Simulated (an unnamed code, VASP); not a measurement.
**InGaAs2 in VASP and in the unnamed code**

```
CELL_PARAMETERS angstrom
2.08584 1.20426 6.80725
-2.08584 1.20426 6.80725
0.00000 -2.40852 6.80725
ATOMIC_POSITIONS crystal
In 0.62486 0.62486 0.62486
As 0.49560 0.49560 0.49560
As 0.00475 0.00475 0.00475
Ga 0.12479 0.12479 0.12479
```

Change from the starting cell: volume scaled by 0.96.

Alike in both runs: task single point; functional PBEsol; k mesh 7 × 7 × 7; occupations fermi-dirac, width 0.05 eV; no spin polarisation.

|  | VASP | unnamed code |
| --- | --- | --- |
| version | VASP 6.6.1 | unnamed code |
| potentials or method | VASP PAW PBE potentials, release 64 (In_d, As, Ga_d) | unnamed-code PAW |
| plane-wave cutoff (eV) | 520 | 420 |
| valence electrons in the cell | 36 | 56 |

```csv
,VASP,unnamed code,unnamed code less VASP
gap on the k mesh at the Fermi level (eV),none,none,-
pressure (GPa),-0.4,-0.5,-0.12
largest component of the traceless stress (GPa),0.14,0.14,-0.001
rms of the force components (eV/Å),0.036,0.036,-0.0004
```

Atom by atom the forces differ by 0.001 eV/Å (rms over components). A gap of «none» marks a metal or a gap that the smearing closes. With one functional, cell and mesh, what is left measures potentials, basis and numerics. The two sets of potentials don't hold the same shells in valence.

Caveats: the PAW data sets were made with another functional, which shifts forces and pressure a little (VASP); the PAW data sets come from PBE, with cores solved anew for the run's functional, which leaves a small shift of forces and pressure (unnamed code).

Run times:

- unnamed code: 8.3 s of wall time on 1 thread of an Intel Xeon at 2.3 GHz, started by `dft run input.yaml --threads 1 --pin off --max-ram 3584MiB --backend cpu --events-out ev --progress --plain --runs-dir out`.

Each time is that of a single run on a host shared with other jobs, which can slow it. A run may also have computed things that aren't shown. The unnamed code was a development build. These times show the scale of the cost.
